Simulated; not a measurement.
K₄HgAs₂ (started from an entry of an open crystallographic database) at its r2SCAN geometry, run in a PAW code at 2 levels of theory. Non-magnetic throughout; all numbers are computed.

The PBE+SOC input:
```yaml
crystal:
  lattice:
    - [2.8765644779, 1.6607852756, 9.2966760297]
    - [-2.8765644779, 1.6607852756, 9.2966760297]
    - [0.0, -3.3215705513, 9.2966760297]
  atoms:
    - { symbol: K, position: [0.3886224848, 0.3886224848, 0.3886224848] }
    - { symbol: K, position: [0.6113775152, 0.6113775152, 0.6113775152] }
    - { symbol: K, position: [0.2073390724, 0.2073390724, 0.2073390724] }
    - { symbol: K, position: [0.7926609276, 0.7926609276, 0.7926609276] }
    - { symbol: Hg, position: [0.0, 0.0, 0.0] }
    - { symbol: As, position: [0.0891850281, 0.0891850281, 0.0891850281] }
    - { symbol: As, position: [0.9108149719, 0.9108149719, 0.9108149719] }
kpoints:
  mp_grid: { grid: [6, 6, 6] }
  band_path:
    path:
      - [0.0, 0.0, 0.0]
      - [0.5, 0.5, 0.5]
      - [0.8120578067, 0.1879421933, 0.5]
      - [0.5, -0.1879421933, 0.1879421933]
      - [0.5, 0.0, 0.0]
      - [0.3439710966, -0.3439710966, 0.0]
      - [0.6560289034, 0.0, 0.3439710966]
      - [0.5, 0.0, 0.5]
      - [0.0, 0.5, 0.5]
    npoints: 1
hamiltonian:
  xc: pbe
scf:
  occupations: { method: fermi_dirac, width: 0.02 }
  n_extra_bands: 10
magnetization:
  noncollinear: true
  spin_orbit: true
output:
  forces: true
  stress: true
  eigenvalues: true
  write_density: true
  write_potential: true
  elf: true
  volumetric_format: npy
```

Main results, then, where recorded, the levels near the gap in eV from the Fermi energy (columns number the bands from 0), one row a point of the path (Γ, T, H₂, H₀, L, S₀, S₂, F, F):
```
Crystal: 7 atoms, lattice volume = 266.481 Å³
Symmetry: 12 space group operations + 12 with time reversal
Magnetic group: BNS 166.98 (UNI 1328)
```
```
Basis set: ecut = 420 eV, 5239 PW (Γ), FFT grids on a1−a2, a2, −a2+a3
k-points: 32 of 216
SCF converged after 12 iterations
Free energy (F): -29721.064070 eV
Fermi energy:    4.901522 eV
--- Forces (eV/Å), atoms counted from 1 ---
  atom   1  K       0.00000      0.00000      0.00110
  atom   2  K       0.00000      0.00000    -0.00110
  atom   3  K       0.00000      0.00000      0.01701
  atom   4  K       0.00000      0.00000    -0.01701
  atom   5  Hg      0.00000      0.00000      0.00000
  atom   6  As      0.00000      0.00000      0.13746
  atom   7  As      0.00000      0.00000    -0.13746
--- Stress (GPa, compression-positive) ---
        0.403861       0.000000       0.000000
        0.000000       0.403861       0.000000
        0.000000       0.000000       0.756173
  P = ⅓ Tr σ = 0.5213 GPa (5.213 kbar)
```
```tsv
band_76	band_77	band_78	band_79	band_80	band_81	band_82	band_83	band_84	band_85	band_86	band_87	band_88	band_89	band_90	band_91
-1.548	-1.548	-1.236	-1.236	-1.012	-1.012	-0.576	-0.576	-0.403	-0.403	0.351	0.351	2.270	2.270	2.522	2.522
-1.930	-1.930	-1.209	-1.209	-0.978	-0.978	-0.614	-0.614	-0.446	-0.446	1.437	1.437	1.646	1.646	2.284	2.284
-1.708	-1.708	-1.577	-1.577	-1.387	-1.387	-0.896	-0.896	-0.716	-0.716	1.307	1.307	1.520	1.520	2.208	2.208
-1.708	-1.708	-1.577	-1.577	-1.387	-1.387	-0.896	-0.896	-0.716	-0.716	1.307	1.307	1.520	1.520	2.208	2.208
-1.942	-1.942	-1.482	-1.482	-1.039	-1.039	-1.024	-1.024	-0.462	-0.462	0.990	0.990	1.806	1.806	2.296	2.296
-1.726	-1.726	-1.539	-1.539	-1.386	-1.386	-0.924	-0.924	-0.708	-0.708	1.288	1.288	1.525	1.525	2.226	2.226
-1.726	-1.726	-1.539	-1.539	-1.386	-1.386	-0.924	-0.924	-0.708	-0.708	1.288	1.288	1.525	1.525	2.226	2.226
-1.985	-1.985	-1.500	-1.500	-1.163	-1.163	-1.037	-1.037	-0.416	-0.416	1.266	1.266	1.854	1.854	2.115	2.115
-1.985	-1.985	-1.500	-1.500	-1.163	-1.163	-1.037	-1.037	-0.416	-0.416	1.266	1.266	1.854	1.854	2.115	2.115
```

The PBE+SOC gap is direct at Γ: 0.75 eV.

Task: In the first input these blocks are replaced (the band path and keys that only write files left aside):
```yaml
kpoints:
  mp_grid: { grid: [4, 4, 4] }
hamiltonian:
  xc: pbe0
scf:
  occupations: { method: fixed }
  n_extra_bands: 5
```
(magnetization left out)
What comes out?

Result:
```
Basis set: ecut = 420 eV, 5239 PW (Γ), FFT grids on a1−a3, a2−a3, a3
k-points: 13 of 64
Exchange kernel: α = 0.2500, full range, Wigner–Seitz truncation, v(0) = 22079.7184 eV·Å³, q-mesh 4×4×4
hybrid outer 1: dexx = +2.979e-2 eV, tail = 1.24e-4 eV
hybrid outer 2: dexx = +4.193e-6 eV, tail = 7.36e-8 eV, Δε = 4.60e-3 eV, ΔF = 1.82e-2 eV/Å
hybrid outer 3: dexx = +1.104e-9 eV, tail = 1.02e-9 eV, Δε = 2.36e-4 eV, ΔF = 2.42e-5 eV/Å
hybrid SCF converged: 3 outer / 16 inner (+5 warm-up)
Free energy (F): -29687.215978 eV
Fermi energy:    3.725330 eV
--- Forces (eV/Å), atoms counted from 1 ---
  atom   1  K       0.00000      0.00000      0.05371
  atom   2  K       0.00000      0.00000    -0.05371
  atom   3  K       0.00000      0.00000      0.00556
  atom   4  K       0.00000      0.00000    -0.00556
  atom   5  Hg      0.00000      0.00000      0.00000
  atom   6  As      0.00000      0.00000    -0.06083
  atom   7  As      0.00000      0.00000      0.06083
--- Stress (GPa, compression-positive) ---
        0.231281       0.000000       0.000000
        0.000000       0.231281       0.000000
        0.000000       0.000000       0.135832
  P = ⅓ Tr σ = 0.1995 GPa (1.995 kbar)
```
```tsv
band_38	band_39	band_40	band_41	band_42	band_43	band_44	band_45
-1.053	-0.767	-0.767	-0.070	-0.070	1.979	4.273	4.345
-1.488	-0.742	-0.742	-0.101	-0.101	3.158	3.309	4.353
-1.289	-1.280	-1.048	-0.481	-0.354	3.085	3.089	3.968
-1.289	-1.280	-1.048	-0.481	-0.354	3.085	3.089	3.968
-1.669	-0.999	-0.687	-0.665	-0.068	2.623	3.568	4.123
-1.341	-1.231	-1.016	-0.528	-0.335	3.023	3.138	3.990
-1.341	-1.231	-1.016	-0.528	-0.335	3.023	3.138	3.990
-1.679	-1.049	-0.812	-0.718	0.000	2.951	3.533	3.889
-1.679	-1.049	-0.812	-0.718	0.000	2.951	3.533	3.889
```
PBE0 gives an indirect gap of 1.98 eV, from F to Γ; the least direct gap is 2.05 eV at Γ. The mean stress, +0.2 GPa, is small, and the program warns that its thresholds are loose for a hybrid's stress.

Small level splittings and stresses of the hybrids carry the error of their coarser meshes.

Totals of different functionals, or with and without spin-orbit coupling, can't be compared.

Only the levels marked +SOC include spin-orbit coupling.

Run times: 5 timed runs behind this (inputs of 7 atoms) took 11 to 75 s of wall time each (median 46 s), on 2 threads of AMD EPYC 7R13 (Zen 3), plus one NVIDIA H100 GPU for 2 of the runs. Among them: PBE band structure, 16 s on 2 threads; PBE relaxation, 46 s on 2 threads; PBE0 single point, 71 s on one NVIDIA H100 GPU, with 2 threads; r2SCAN relaxation, 75 s on 2 threads. Launch command of the longest: `dft run input.yaml --threads 2 --pin off --max-ram 29491MiB --backend cpu --events-out ev --progress --plain --runs-dir out`. This isn't a like-for-like benchmark. The hosts were shared, so the times are rough. The program was a development build.
